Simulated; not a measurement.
## Lu on an Al site in AlN

Computed with a plane-wave PAW code (scalar-relativistic, PAW set soft_2): PBEsol, collinear spin where a state has unpaired electrons to hold, 420 eV cutoff, k-mesh 2×2×2.

The relaxed host crystal (Kohn–Sham gap 4.09 eV over the whole zone):

```
Al N
1.0
     3.11378    0.00000    0.00000
    -1.55689    2.69661    0.00000
     0.00000    0.00000    4.98365
Al N
2 2
Direct
  0.66667 0.33333 0.49902
  0.33333 0.66667 0.99902
  0.66667 0.33333 0.88098
  0.33333 0.66667 0.38098
```

Supercell of 32 atoms, rows of the matrix [[2,0,0],[-2,-2,0],[0,0,-2]] times the cell vectors; Lu on an Al site at (0.667, 0.333, 0.499) in fractions of the cell above. Atoms are relaxed at the host's cell, from a start shaken by 0.03 Å near the defect; charged cells sit in a uniform background.

Distances from the Lu atom (Å), by shell of the perfect crystal:

```
shell  perfect crystal             charge 0            charge -1
  4 N             1.89  2.08 (2.06 to 2.13)  2.09 (2.08 to 2.14)
```

| charge | moment of the cell (μB) | moment on Lu (μB) | 4f electrons on Lu | gap of the cell on the mesh (eV) | carriers |
| --- | --- | --- | --- | --- | --- |
| 0 | 0.00 | 0.00 | – | 3.91 | none in the bands |
| -1 | 0.00 | 0.00 | 14.0 | 0.00 | in a band of the host or near its edge |

On this mesh the host's own supercell has a gap of 4.09 eV.

At charge -1 a carrier lies in a band of the host or at its edge (levels aligned by the semicore states), so it isn't shown to be bound to the defect (semilocal functionals spread carriers too far and can miss a bound one), and no level is taken from that state.

Task: Which charge does the defect take as the Fermi level crosses the gap?

Result: No transition between neighbouring charges can be given. At the conduction band bottom the charges 0 and -1 tie once band filling is counted. Lowest charge for a Fermi level at the valence band top: 0, at mid gap: 0 (among the charges 0, -1).

Formation energy of the neutral defect: 1.12 eV, taking atoms from and to the elements' standard states (no corrections for gases), so it belongs to those chemical potentials alone.

Caveats: at charge -1: bands were filled unevenly over the k points at some point of the run, net starting moment lost, the odd electron ends without a moment, so a state with one unpaired electron may lie lower; semilocal functionals make gaps too small, which shifts levels too; small supercell, so energies and levels can be off by tenths of an eV; one random start near the defect, so other minima are possible; the program doubts the potential alignment, as is usual in cells this small.

Cost: 6 of the runs behind this needed 1.1 to 33 s of wall time each (median 4.6 s), on 8 threads of Arm Neoverse V1. For example: PBEsol single point (32 atoms), 1.6 s; PBEsol cell relaxation (4 atoms), 2.6 s; PBEsol phonon run, 6.5 s; PBEsol relaxation (2 runs, 32 atoms), 16 to 33 s each. Launch command: `dft run input.yaml --threads 8 --pin off --max-ram 14336MiB --backend cpu --events-out ev --progress --plain --runs-dir out`. Each time covers all that its run computed. The machines were shared, so the times are rough. The program was a development build.
